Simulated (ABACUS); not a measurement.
ZrO2:

```
Zr O
1.0
     0.00000    2.54507    2.54507
     2.54507    0.00000    2.54507
     2.54507    2.54507    0.00000
Zr O
1 2
Cartesian
  0.0000 0.0000 0.0000
  3.8176 3.8176 3.8176
  1.2725 1.2725 1.2725
```

Measurements of this composition are mostly on another form, of space group No. 14.

| Quantity | Value |
| --- | --- |
| Program | ABACUS 3.10.1 |
| Task | single point |
| Functional | PBE |
| Potentials or basis | PseudoDojo NC SR 0.4.1 PBE standard |
| Cutoff | 1143 eV |
| Density cutoff | 4572 eV |
| Basis | plane waves |
| k mesh | 9 × 9 × 9 |
| Occupations | fermi-dirac, width 0.05 eV |
| Spin | no spin polarisation |

On this cell: pressure 3.2 GPa; largest force zero by symmetry; band gap on the k mesh 3.42 eV, indirect (least direct gap 3.90 eV).

The same run follows on a disturbed copy (atoms moved at random, drawn with an rms of 0.05 Å):

```xyz
3
Lattice="0.0000 2.5451 2.5451 2.5451 0.0000 2.5451 2.5451 2.5451 0.0000" Properties=species:S:1:pos:R:3 pbc="T T T"
Zr    0.0372    0.0170   -0.0401
O     3.7909    3.7916    3.8455
O     1.2580    1.2413    1.3113
```

Task: What changes?

Result: The energy moves by +9.5 meV/atom; pressure 4.4 GPa; largest force 0.551 eV/Å; band gap on the k mesh 3.49 eV, indirect (least direct gap 3.93 eV).

Forces on the atoms (eV/Å):
```
Zr  -0.291 -0.250  0.396
O    0.327  0.161 -0.151
O   -0.036  0.089 -0.245
```

Stress tensor (GPa, compression positive):
```
 4.41  0.06 -0.47
 0.06  4.41 -0.91
-0.47 -0.91  4.37
```

Caveats: an odd mesh through Γ misses points on the zone boundary, where band edges often lie.

Run times: of two timed runs behind this (PBE single point; inputs of 3 atoms), the shorter took 3.5 s of wall time and the longer 34 s, on 4 MPI ranks of AMD EPYC 9R45 (Zen 5). Launch command: `OMP_NUM_THREADS=1 mpirun -np 4 abacus > log`. The hosts were shared with other jobs, which can slow a run.
